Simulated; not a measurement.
Level of theory: DFT PBE, scalar-relativistic, plane waves, PAW. All cells share a 420 eV cutoff and Γ-centred k meshes spaced at most about 0.3 Å⁻¹ (about 0.25 or finer for metals, 2π included). No spin polarisation.

These are static total energies at zero pressure.

Two forms of TiSe2 were relaxed alike.

A.

```cif
data_structure
_symmetry_space_group_name_H-M 'P6_3/mmc'
_symmetry_Int_Tables_number 194
_cell_length_a 3.4943
_cell_length_b 3.4943
_cell_length_c 14.1767
_cell_angle_alpha 90.000
_cell_angle_beta 90.000
_cell_angle_gamma 120.000
_cell_volume 149.90
loop_
_atom_site_label
_atom_site_type_symbol
_atom_site_symmetry_multiplicity
_atom_site_Wyckoff_symbol
_atom_site_fract_x
_atom_site_fract_y
_atom_site_fract_z
_atom_site_occupancy
Ti1 Ti 2 c 0.33333 0.66667 0.25000 1
Se1 Se 4 f 0.33333 0.66667 0.63584 1
```

B.

```cif
data_structure
_symmetry_space_group_name_H-M 'P-3m1'
_symmetry_Int_Tables_number 164
_cell_length_a 3.5412
_cell_length_b 3.5412
_cell_length_c 6.6956
_cell_angle_alpha 90.000
_cell_angle_beta 90.000
_cell_angle_gamma 120.000
_cell_volume 72.71
loop_
_atom_site_label
_atom_site_type_symbol
_atom_site_symmetry_multiplicity
_atom_site_Wyckoff_symbol
_atom_site_fract_x
_atom_site_fract_y
_atom_site_fract_z
_atom_site_occupancy
Ti1 Ti 1 a 0.00000 0.00000 0.00000 1
Se1 Se 2 d 0.33333 0.66667 0.23116 1
```

Question: Which form is favoured at zero pressure, and by what margin per atom?

Answer: B is lower, by 119 meV/atom. A has the 2H molybdenite type, space group P6_3/mmc (No. 194), 25.0 Å³/atom and a gap of 0.27 eV on its mesh; B has the cadmium iodide type, space group P-3m1 (No. 164), 24.2 Å³/atom and no gap. In A, Ti is surrounded by 6 Se at 2.59 Å; Se is surrounded by 3 Ti at 2.59 Å. In B, Ti is surrounded by 6 Se at 2.56 Å; Se has 3 Ti at 2.56 Å. Origin: A, invented; B, reached from a Materials Project cell.

No dispersion correction is applied, so the spacing and binding between layers, chains or molecules are poorly described (P6_3/mmc, P-3m1), and this can change margins and order among such cells. Kohn–Sham gaps at this level usually fall short of measured ones. The zero gap of P-3m1 may come from the functional, which often closes small gaps. Cells relaxed within their symmetry can be saddle points.
